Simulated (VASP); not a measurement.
Wanted: the native input for a VASP 6.6.1 run.

```yaml
Task: single point
Functional: PBE
Dispersion: D3(BJ)
Potentials_or_basis: VASP PAW PBE potentials, release 64 (Li_sv, O)
Cutoff: 520 eV
k_mesh: 12 × 12 × 4
Occupations: gaussian, width 0.02 eV
Spin: no spin polarisation
Dipole_correction: no
Further_INCAR_settings: ALGO = Normal; EDIFF = 1e-06; NBANDS = 28
```

The structure of LiO lies in POSCAR:

```
LiO
1.0
    3.1068765046     -0.0000000029      0.0000000000
   -1.5534382498      2.6906339809      0.0000000000
    0.0000000000      0.0000000000      7.5357668552
Li O
4 4
Direct
    0.0000000000      0.0000000000      0.0000000000
    0.0000000000      0.0000000000      0.5000000000
    0.3333333333      0.6666666667      0.2500000000
    0.6666666667      0.3333333333      0.7500000000
    0.3333333333      0.6666666667      0.6479825703
    0.6666666667      0.3333333333      0.1479825703
    0.6666666667      0.3333333333      0.3520174297
    0.3333333333      0.6666666667      0.8520174297
```

The cell comes from a database or a generator and needn't be the stable form of this composition.

The input as run:

INCAR

```
ALGO = Normal
EDIFF = 1E-6
ENCUT = 520
GGA = PE
ISIF = 2
ISMEAR = 0
IVDW = 12
LASPH = T
LCHARG = F
LREAL = F
LWAVE = F
NBANDS = 28
NELM = 100
PREC = Accurate
SIGMA = 0.02
```

KPOINTS

```
k-points
0
Gamma
  12 12 4
```

Potentials or basis: VASP PAW PBE potentials, release 64 (Li_sv, O).

Run with:

```sh
$ cat potpaw_PBE.64/Li_sv/POTCAR potpaw_PBE.64/O/POTCAR > POTCAR
$ mpirun -np 1 vasp_std > vasp.out
```

Results of the run:

The largest force is 0.143 eV/Å and the band gap on the k mesh is 2.16 eV, indirect (least direct gap 2.17 eV). The dispersion energy per atom is -0.209 eV.

Wall time 65 s on 1 thread of Intel(R) Xeon(R) Platinum 8488C (Sapphire Rapids), with other jobs on the host, peak memory 0.22 GiB.
